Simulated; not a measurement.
A plane-wave DFT run (scalar-relativistic PAW potentials unless the input names others): input and command.

```yaml
crystal:
  lattice:
    - [3.7111441017, 0.0, 0.0]
    - [0.0, 3.7111441017, 0.0]
    - [0.0, 0.0, 3.7111441017]
  atoms:
    - { symbol: Ga, position: [0.0, 0.0, 0.0] }
    - { symbol: Sb, position: [0.5, 0.5, 0.5] }
basis:
  ecutwfc: 420
kpoints:
  mp_grid: { grid: [12, 12, 12] }
hamiltonian:
  xc: pbe
scf:
  occupations: { method: gaussian, width: 0.1 }
  max_iter: 60
output:
  forces: true
  eigenvalues: true
  stress: true
ecutwfc: 60
```

```bash
dft run input.yaml --threads 1 --pin off --max-ram 1331MiB --backend cpu --events-out ev --progress --plain --runs-dir out
```

Question: Will this input run?

Answer: The program refuses it, because of a keyword of another program (ecutwfc: not typed → 60). Without that key it is accepted.

Abridged log:
```
Error: YAML parse error: error: line 22 column 1: unknown field `ecutwfc`, expected one of crystal, accuracy, basis, kpoints, hamiltonian, magnetization, projection, total_charge, correlation, batch, efield, external_charges, scf, relax, neb, saddle, md, ramp, phonons, dielectric, real_time, elastic, magnetic_configurations, gw, evaluate, workflow, output, checkpoint, execution
  --> <input>:22:1
   |
20 |   eigenvalues: true
21 |   stress: true
22 | ecutwfc: 60
   | ^ unknown field `ecutwfc`, expected one of crystal, accuracy, basis, kpoints, hamiltonian, magnetization, projection, total_charge, correlation, batch, efield, external_charges, scf, relax, neb, saddle, md, ramp, phonons, dielectric, real_time, elastic, magnetic_configurations, gw, evaluate, workflow, output, checkpoint, execution
```